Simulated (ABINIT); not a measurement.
Runs of ABINIT 10.8.3 (patched build) on ZrO2. The structure is tetragonal, space group P4_2/nmc (No. 137). The conventional cell has a = 3.596 Å, b = 3.596 Å, c = 5.177 Å, α = 90.00°, β = 90.00°, γ = 90.00°. Zr (site symmetry -4m2) is surrounded by 8 O at 2.08 to 2.37 Å. O (site symmetry 2mm) has 4 Zr at 2.08 to 2.37 Å as nearest neighbours. 

| task | level | potentials or basis | k mesh | cutoff (eV) | fine-grid cutoff | mesh quality | gap on the mesh (eV) | pressure (GPa) | largest force (eV/Å) |
| --- | --- | --- | --- | --- | --- | --- | --- | --- | --- |
| band structure | LDA-PZ | JTH PAW LDA v2.0 | 7 × 7 × 5 | 626 | 1224.51 eV | not flagged | 3.90 | (a) | 0.08 |
| single point | r2SCAN | JTH PAW PBE v2.0 | 3 × 3 × 2 | 762 | 1360.57 eV | coarse | 4.56 | 0.6 | 0.07 |
| single point | PBEsol | JTH PAW PBE v2.0 | 4 × 4 × 3 | 626 | 1224.51 eV | coarse | 3.95 | -2.5 | 0.06 |
| band structure | WC | JTH PAW PBE v2.0 | 7 × 7 × 5 | 626 | 1224.51 eV | not flagged | 3.96 | -2.2 | 0.05 |
| single point | PBEsol | JTH PAW PBE v2.0 | 3 × 3 × 2 | 626 | 1224.51 eV | coarse | 3.94 | (b) | 0.07 |

Alike in all rows: no spin polarisation; cell as given; smearing fermi-dirac 0.05 eV.

Estimate the missing entries.

(a) -8.0; (b) -2.3.

Caveats: some runs use coarse meshes; the PAW data sets were made with another functional, which shifts forces and pressure a little (some runs); an odd mesh through Γ misses points on the zone boundary, where band edges often lie (some runs).

A k mesh can miss the band edges, and the runs leave out spin-orbit coupling on Zr.

Runs at the PBE level aren't shown here.

Wall times with 6 atoms in the input: PBEsol single point (2 runs), 27 to 40 s each; r2SCAN single point, 69 s; WC band structure, 3.5 min; LDA-PZ band structure, 4.1 min. They ran on one thread of Arm Neoverse V2. Launch command: `abinit run.abi > log 2>&1`. Each time covers all that its run computed. The hosts were shared with other jobs, which can slow a run.
